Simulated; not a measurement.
RbAu under pressure: fit and missing row

RbAu, Pm-3m, a = 3.902 Å. The structure is a COD entry; whether it is the stable form wasn't checked. The program: LDA, PAW, 420 eV, Γ-centred 12×12×12 mesh on 2 atoms, Gaussian smearing 0.10 eV; no spin polarisation. Cell and atoms are relaxed at each pressure, and no other structure is tried, so the rows at high pressure may lie past a change of phase.

```
V (Å³/atom) P (GPa)
          ?    89.96
     17.368    50.01
     20.062    24.99
     22.800    11.99
     26.168     3.99
     28.519     1.02
     29.714    -0.01
     31.175    -0.97
```

Task: Take V0 = 29.714 Å³/atom, count pressures from its P0 = -0.01 GPa, fit the third-order Birch–Murnaghan form to the other rows, and predict the missing volume.

Result: With the Eulerian strain f = ½[(V0/V)^(2/3) − 1] and y = (P − P0)/[3f(1 + 2f)^(5/2)], the form is the line y = B0 + 1.5 B0 (B0′ − 4) f. Rows (f, y): 0.21523, 31.7; 0.14967, 28.9; 0.09656, 26.6; 0.04421, 24.4; 0.01387, 23.1; -0.01575, 22.0. Means f = 0.08396, y = 26.117; Σ(Δf)² = 0.03814, ΣΔfΔy = 1.612; the slope is their ratio. y = 22.57 + 42.26 f GPa, so B0 = 22.6 GPa and B0′ = 4 + 2 × (42.26)/(3 × 22.57) = 5.25. P = 89.96 GPa is met at f = 0.28301 (y = 34.53), so V = V0 (1 + 2f)^(−3/2) = 15.162 Å³/atom. The run gave 15.130 Å³/atom, so the fit is 0.032 Å³/atom too high, 0.2 % of the span of the series, against an rms of 0.004 Å³/atom on the fitted rows. The row lies outside the fitted range. A fourth-order term fitted to the same rows gives P = 91.32 GPa at this row's volume (the line 90.76, the run 89.96), no gain. Also, this row ran on the mesh 14×14×14, its neighbour on 12×12×12, which can shift it a little.

The mesh isn't the same in all rows (12×12×12, 14×14×14). Spin–orbit coupling is left out, which can shift energies with elements as heavy as these.

Run times: 8 of the runs behind this (inputs of 2 atoms) took 11 to 13 s of wall time each (median 12 s), on one thread of Arm Neoverse V1 or virtual AMD Turin (Zen 5). Among them: LDA cell relaxation, 11 s. Launch command: `dft run input.yaml --threads 1 --pin off --max-ram 2560MiB --backend cpu --events-out ev --progress --plain --runs-dir out`. The hosts were shared with other jobs. The program was a development build.
